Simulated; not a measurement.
YSi under changes of volume

One of the cells (21.708 Å³/atom); the others are scaled copies at fixed shape and fractional positions:

```xyz
4
Lattice="2.1433 -5.2838 0.0000 2.1433 5.2838 0.0000 0.0000 0.0000 3.8337" Properties=species:S:1:pos:R:3 pbc="T T T"
Y     2.1433   -3.7977    0.9584
Y     2.1433    3.7977    2.8752
Si    2.1433   -0.7981    0.9584
Si    2.1433    0.7981    2.8752
```

The cell is a database's computed one.

- Program: an electronic-structure code
- Functional: PBE
- Potentials or basis: built-in PAW
- Cutoff: 420 eV (not typed: the program's choice for these potentials)
- k mesh: 7 × 7 × 7
- Occupations: fermi-dirac, width 0.05 eV
- Spin: no spin polarisation

```tsv
volume (Å³/atom)	energy over the lowest point (meV/atom)	pressure (GPa)	largest force (eV/Å)
20.405	24.35	6.3	0.089
20.839	10.43	4.0	0.072
21.273	2.51	1.9	0.059
21.708	0.00	0.0	0.047
22.142	?	?	?
22.576	9.18	-3.3	0.080
23.010	19.95	-4.7	0.103
```

**Question.** What does the run at 22.142 Å³/atom give?

**Answer.** Energy over the lowest point 2.38 meV/atom; pressure -1.7 GPa; largest force 0.056 eV/Å.

Worked out: A Birch-Murnaghan fit of order 3 (a polynomial in V^(-2/3)) to the other rows has its minimum at 21.71 Å³/atom with B0 = V·E''(V) = 90 GPa and B' = 4.1 at fixed shape and positions, which overstates the stiffness. It gives 2.39 meV/atom at 22.142 Å³/atom, against the run's 2.38, and -dE/dV = -1.7 GPa, against -1.7.

Energies are extrapolated to zero smearing.

Time and hardware: 7 timed runs behind this (PBE single point; inputs of 4 atoms) took 5.2 to 7.8 s of wall time each (median 5.8 s), on one thread of Intel Xeon at 2.3 GHz. Launch command: `dft run input.yaml --threads 1 --pin off --max-ram 3584MiB --backend cpu --events-out ev --progress --plain --runs-dir out`. The hosts were shared, and the program was a development build.
